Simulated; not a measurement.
## Calculated ¹⁷O NMR of the central transition for KYP2O7

Cell: a computed structure from the Materials Project (it need not be an observed phase), atoms as given.

```
K Y P O
1.0
     2.86338   -4.59415    0.00000
     2.86338    4.59415    0.00000
     0.00000    0.00000   12.13710
K Y P O
2 2 4 14
Direct
  0.69603 0.30397 0.25000
  0.30397 0.69603 0.75000
  0.00000 0.00000 0.00000
  0.00000 0.00000 0.50000
  0.35691 0.64309 0.37083
  0.64309 0.35691 0.62917
  0.35691 0.64309 0.12917
  0.64309 0.35691 0.87083
  0.33234 0.22866 0.62433
  0.76982 0.23018 0.55141
  0.66766 0.77134 0.37567
  0.66766 0.77134 0.12433
  0.23018 0.76982 0.44859
  0.77134 0.66766 0.87567
  0.23018 0.76982 0.05141
  0.76982 0.23018 0.94859
  0.77134 0.66766 0.62433
  0.71971 0.28029 0.75000
  0.22866 0.33234 0.37567
  0.22866 0.33234 0.12433
  0.28029 0.71971 0.25000
  0.33234 0.22866 0.87567
```

Atoms are numbered from 1 in the order listed; like atoms form one site, named after its first atom.

The numbers come from a DFT calculation (r2SCAN, plane waves and PAW, scalar-relativistic, 500 eV cutoff, Γ-centred 5×5×2 k-points, Fermi–Dirac smearing 0.02 eV).

¹⁷O has I = 5/2 and Q = -25.58 mb (Pyykkö 2018); at 18.8 T its Larmor frequency is ν₀ = 108.6 MHz. Only the quadrupole interaction is simulated: positions count from each site's isotropic chemical shift, and J coupling is left out, as are shift anisotropy and dipolar coupling, which fast spinning averages.

Problem. What does the ¹⁷O spectrum (fast magic-angle spinning) show for each site?

Solution. 

| site | first shell | C_Q (MHz) | η | P_Q (MHz) | δ_QIS (ppm) | breadth (kHz) |
| --- | --- | --- | --- | --- | --- | --- |
| O9 | 1 P at 1.51 Å, 1 Y at 2.25 Å, angle 137°; also 2 K at 3.02–3.21 Å | -5.01 | 0.04 | 5.01 | -12.8 | 3.00 |
| O10 | 1 P at 1.50 Å, 1 Y at 2.21 Å, angle 157° | -5.09 | 0.18 | 5.12 | -13.3 | 3.26 |
| O18 | 2 P at 1.63 Å, angle 129°; also 2 K at 2.97 Å | -7.55 | 0.45 | 7.81 | -31.0 | 7.82 |

δ_QIS = −(ν_Q²/30ν₀²)[I(I+1) − 3/4](1 + η²/3) × 10⁶ ppm with ν_Q = 3|C_Q|/[2I(2I−1)]; it falls as 1/B₀² in ppm, and the breadth as 1/B₀ in kHz.

At O9 and O10 V_zz points along the shorter of its two bonds, to P (within 3°) in each case. At O18 V_zz runs parallel to the line that joins its two neighbours (within 1°).

The largest force is 0.3 eV/Å, so the atoms aren't at the calculated equilibrium and relaxing them would move these values. Without spin–orbit coupling (the program notes it for Y) the gradients can shift by some per cent, and by up to a factor of two, as the program warns.

The run behind this (22 atoms in its input) took 49 s (wall time) on one thread of Intel Xeon 6975P-C (Granite Rapids). The command was `dft run input.yaml --threads 1 --pin off --max-ram 2560MiB --backend cpu --events-out ev --progress --plain --runs-dir out`. The host was shared with other jobs. The program was a development build.
